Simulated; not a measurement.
What strain does to BiPbO2Br (I4mm)

A 5-atom cell of BiPbO2Br (I4mm) from a materials database, relaxed with r2SCAN+rVV10. The symmetry is I4mm (No. 107, tetragonal); conventional cell a = 3.956 Å, c = 12.898 Å, 20.19 Å³ an atom. Around Bi lie 4 O at 2.26 Å and 4 Br at 3.40 Å; around Pb lie 4 O at 2.39 Å and 4 Br at 3.48 Å; around Br lie 4 Bi at 3.40 Å and 4 Pb at 3.48 Å; around O lie 2 Bi at 2.26 Å and 2 Pb at 2.39 Å.

The axes x, y and z are those of this cell:
```
CELL_PARAMETERS angstrom
-1.97821 1.97821 6.44875
1.97821 -1.97821 6.44875
1.97821 1.97821 -6.44875
ATOMIC_POSITIONS crystal
Bi 0.34147 0.34147 0.00000
Pb 0.65275 0.65275 0.00000
Br 0.99188 0.99188 0.00000
O 0.75695 0.25695 0.50000
O 0.25695 0.75695 0.50000
```

Unstrained: With PBE the valence top lies at k = (0.307, -0.312, 0.312) and the conduction bottom at Γ, 1.775 eV higher; the smallest vertical gap, at Γ, is 2.051 eV. r2SCAN gives an indirect gap of 2.171 eV, from k = (0.307, -0.312, 0.312) to Γ; the least direct gap is 2.415 eV at Γ. Meshes: PBE 10×10×10, r2SCAN 10×10×10. Strains are changes of length per length, and xy shears are angles. After each strain the atoms were relaxed again with r2SCAN+rVV10 within the symmetry that the strain leaves, so tilts or polar shifts that break it weren't tested; points keep the names that they have in the unstrained zone. (Simulation; spin polarisation is off.)

Changes of the least gap in eV (an overlap counts as a negative gap):
```
                                      strain  volume change (%)  space group     PBE  r2SCAN
xy shear, engineering strain (angle) -0.59 %                0.0         Fmm2  -0.001  +0.000
                    uniaxial +4.23 % along y               +4.2         Imm2  -0.142  -0.162
```

Xy shear, engineering strain (angle) -0.59 %. r2SCAN: the gap goes from 2.171 to 2.171 eV (0.000 eV); the edges go from (0.307, -0.312, 0.312) → Γ to (0.312, -0.312, 0.307) → Γ. Stress change with PBE, compression positive: xx 0.00, yy 0.00, zz 0.00, xy +0.31 GPa.

Uniaxial +4.23 % along y, other directions held. r2SCAN: the gap goes from 2.171 to 2.009 eV (-0.162 eV); the edges go from (0.307, -0.312, 0.312) → Γ to (0.302, -0.307, 0.307) → Γ. Stress change with PBE, compression positive: xx -2.62, yy -4.52, zz -1.41 GPa.

Spin-orbit coupling is left out; in compounds of Pb, Bi, Tl or Hg it can lower a gap by up to about 1 eV, split its edges or invert the bands.

Where an edge lies off the special points, it is a point of the mesh or the k point where a search put PBE's edge or least direct gap, reused for the other functionals, whose own edges may lie a little apart.

Coordinates of k points refer to the reciprocal vectors of the primitive cell of the runs.

Wall-clock times with 5 atoms in the input: PBE single point (3 runs), 24 to 40 s each; r2SCAN single point (3 runs), 41 to 63 s each. They ran on 4 threads of Arm Neoverse N1. Launch command: `dft run input.yaml --threads 4 --pin off --max-ram 4608MiB --backend cpu --events-out ev --progress --plain --runs-dir out`. Each time covers all that its run computed. The hosts were shared, and the program was a development build.
